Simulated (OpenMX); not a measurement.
**TlBr under changes of volume**

One of the cells (31.522 Å³/atom); the others are scaled copies at fixed shape and fractional positions:

```
Tl Br
1.0
     3.98000    0.00000    0.00000
     0.00000    3.98000    0.00000
     0.00000    0.00000    3.98000
Tl Br
1 1
Cartesian
  0.0000 0.0000 0.0000
  1.9900 1.9900 1.9900
```

- Program: OpenMX 3.8.5
- Functional: PBE
- Potentials or basis: OpenMX 2013 PBE set, Tl8.0-s3p2d2, Br7.0-s3p2d1, fixed grid of 54 × 54 × 54 points
- k mesh: 7 × 7 × 7
- Occupations: fermi-dirac, width 0.05 eV
- Spin: no spin polarisation

| volume (Å³/atom) | energy over the lowest point (meV/atom) | gap on the mesh (eV) |
| --- | --- | --- |
| 29.631 | ? | ? |
| 30.262 | 29.34 | 2.21 |
| 30.892 | 19.22 | 2.23 |
| 31.522 | 11.48 | 2.26 |
| 32.153 | 5.94 | 2.29 |
| 32.783 | 2.15 | 2.31 |
| 33.414 | 0.00 | 2.34 |

Problem. What does the run at 29.631 Å³/atom give?

Solution. Energy over the lowest point 42.27 meV/atom; gap on the mesh 2.18 eV.

Worked out: A Birch-Murnaghan fit of order 3 (a polynomial in V^(-2/3)) to the other rows has its minimum at 34.14 Å³/atom, just outside them, with B0 = V·E''(V) = 15.9 GPa and B' = 7.1. It gives 42.31 meV/atom at 29.631 Å³/atom, against the run's 42.27. A straight line through the other rows of the gap, of slope 1.33 eV per unit of ln V (its deformation potential), extrapolates to 2.18 eV, against the run's 2.18.

Energies are extrapolated to zero smearing.

Caveats: the basis has few d functions beyond the semicore shells, which can make volumes several per cent too large; spin-orbit coupling is left out, which as a rule narrows the gap of such compounds by several tenths of an eV; an odd mesh through Γ misses points on the zone boundary, where band edges often lie; the basis of atomic orbitals isn't converged, which shifts pressures, moduli and gaps.

Time and hardware: 7 timed runs behind this (PBE single point; inputs of 2 atoms) needed 62 to 83 s of wall time each (median 69 s), on one thread of Arm Neoverse V1. Launch command: `openmx TlBr.dat -nt 1 > TlBr.std`. The hosts were shared with other jobs, which can slow a run.
